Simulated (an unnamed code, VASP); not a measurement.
## Two plane-wave programs on NiO2

```
CELL_PARAMETERS angstrom
1.39939 2.42382 0.00000
-4.19817 2.42382 0.00000
0.00000 0.00000 4.61827
ATOMIC_POSITIONS crystal
Ni 0.00000 0.00000 0.50000
Ni 0.50000 0.50000 0.50000
O 0.50000 0.16667 0.29396
O 0.00000 0.66667 0.29396
O 0.50000 0.83333 0.70604
O 0.00000 0.33333 0.70604
```

The cell comes from a database or a generator and needn't be the stable form of this composition.

Alike in both runs: task single point; functional PBE; k mesh 7 × 4 × 5; occupations fermi-dirac, width 0.05 eV; collinear spin, ferrimagnetic start; Hubbard terms Ni d U = 6 eV.

```csv
,VASP,unnamed code
version,VASP 6.6.1,unnamed code
potentials or method,"VASP PAW PBE potentials, release 64 (Ni, O)",unnamed-code PAW
plane-wave cutoff (eV),520,420
valence electrons in the cell,44,60
```

VASP gave:

* gap on the k mesh at the Fermi level (eV): 1.28
* least direct gap on the mesh (eV): 1.44
* pressure (GPa): -4.5
* largest component of the traceless stress (GPa): 2.37
* rms of the force components (eV/Å): 0.183
* net moment per atom (μB): 0.00

Question: What did the unnamed code give for the same quantities?

Answer: gap on the k mesh at the Fermi level (eV): 1.41; least direct gap on the mesh (eV): 1.57; pressure (GPa): 3.7; largest component of the traceless stress (GPa): 0.48; rms of the force components (eV/Å): 0.069; net moment per atom (μB): 0.00.

The programs project onto different local orbitals, so the same U acts differently. Atom by atom the forces differ by 0.251 eV/Å (rms over components). The two sets of potentials don't hold the same shells in valence.

Caveats: an odd mesh through Γ misses points on the zone boundary, where band edges often lie (VASP); the magnetic or orbital state may not be the lowest (unnamed code); odd divisions of the mesh miss points on the zone boundary, where band edges often lie, so the gap on the mesh can be too wide (unnamed code); the pressure holds a Pulay correction of +0.9 GPa for the finite cutoff (unnamed code); the starting moments weren't kept (unnamed code). The state reached can hang on the start; a lower one may exist.

How long it took:

- unnamed code: 52 s of wall time on 2 threads of an Arm Neoverse V2, started by `dft run input.yaml --threads 2 --pin off --max-ram 5632MiB --backend cpu --events-out ev --progress --plain --runs-dir out`.

Each run was timed once on a shared host, so it is rough. A time includes anything else that the run computed. The unnamed code was a development build.
